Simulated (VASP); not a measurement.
A calculation with VASP 6.6.1 of MgSb (ASE script, structure typed inline):

Contents of run.py:

```python
from ase import Atoms
from ase.calculators.vasp import Vasp
from ase.dft.bandgap import bandgap

atoms = Atoms(
    ['Sb', 'Mg'],
    cell=[[0.0, 2.975876, 2.975876], [2.975876, 0.0, 2.975876], [2.975876, 2.975876, 0.0]],
    scaled_positions=[[0.5, 0.5, 0.5], [0.0, 0.0, 0.0]],
    pbc=True,
)
calc = Vasp(
    directory='calc',
    xc='lda',
    pp='LDA',
    setups='minimal',
    prec='Accurate',
    encut=500,
    ediff=1e-06,
    ismear=0,
    sigma=0.02,
    lreal=False,
    lasph=True,
    nelm=80,
    algo='Normal',
    isif=2,
    lwave=False,
    lcharg=False,
    kpts=[8, 8, 8],
    gamma=True,
    nbands=10,
)
atoms.calc = calc

print('energy (eV):', atoms.get_potential_energy())
print('free energy (eV):', atoms.get_potential_energy(force_consistent=True))
print('forces (eV/A):')
print(atoms.get_forces())
print('stress (eV/A^3, Voigt):', atoms.get_stress())
print('Fermi level (eV):', calc.get_fermi_level())
gap, top, bottom = bandgap(calc)
print('band gap (eV):', gap, 'from (spin, k, band)', top, 'to', bottom)
```

Potentials or basis: VASP PAW LDA potentials, release 64 (Sb, Mg).

Launch:

```console
$ python run.py
```

The cell comes from a database or a generator and needn't be the stable form of this composition.

Q: Write the same calculation in another form: native input, structure from a POSCAR.

A: As run:

File INCAR:

```
SYSTEM = MgSb
PREC = Accurate
ENCUT = 500
EDIFF = 1E-6
ISMEAR = 0
SIGMA = 0.02
LREAL = .FALSE.
LASPH = .TRUE.
NELM = 80
ALGO = Normal
ISIF = 2
LWAVE = .FALSE.
LCHARG = .TRUE.
LELF = .TRUE.
LVHAR = .TRUE.
```

File KPOINTS:

```
Automatic mesh
0
G
  8 8 8
  0 0 0
```

File POSCAR:

```
MgSb
4.2085
    0.000000000000      0.707110847095      0.707110847095
    0.707110847095      0.000000000000      0.707110847095
    0.707110847095      0.707110847095      0.000000000000
Sb Mg
1 1
Direct
    0.5000000000      0.5000000000      0.5000000000
    0.0000000000      0.0000000000      0.0000000000
```

Potentials or basis: VASP PAW LDA potentials, release 64 (Sb, Mg).

The run is started by

```bash
$ cat potpaw_LDA.64/Sb/POTCAR potpaw_LDA.64/Mg/POTCAR > POTCAR
$ mpirun -np 1 vasp_std > vasp.out
```

Both were run:

|  | ASE script, structure typed inline | native input, structure from a POSCAR |
| --- | --- | --- |
| Pressure | -3.2 GPa | -3.2 GPa |
| Band gap on the k mesh | none (metal or under the smearing width) | none (metal or under the smearing width) |

Keys that steer only the numerical path or the files written may differ.

Of two timed runs behind this (LDA single point; inputs of 2 atoms), the shorter took 5.1 s of wall time and the longer 10 s, on one MPI rank of Intel Xeon 6975P-C (Granite Rapids). The hosts were shared with other jobs.
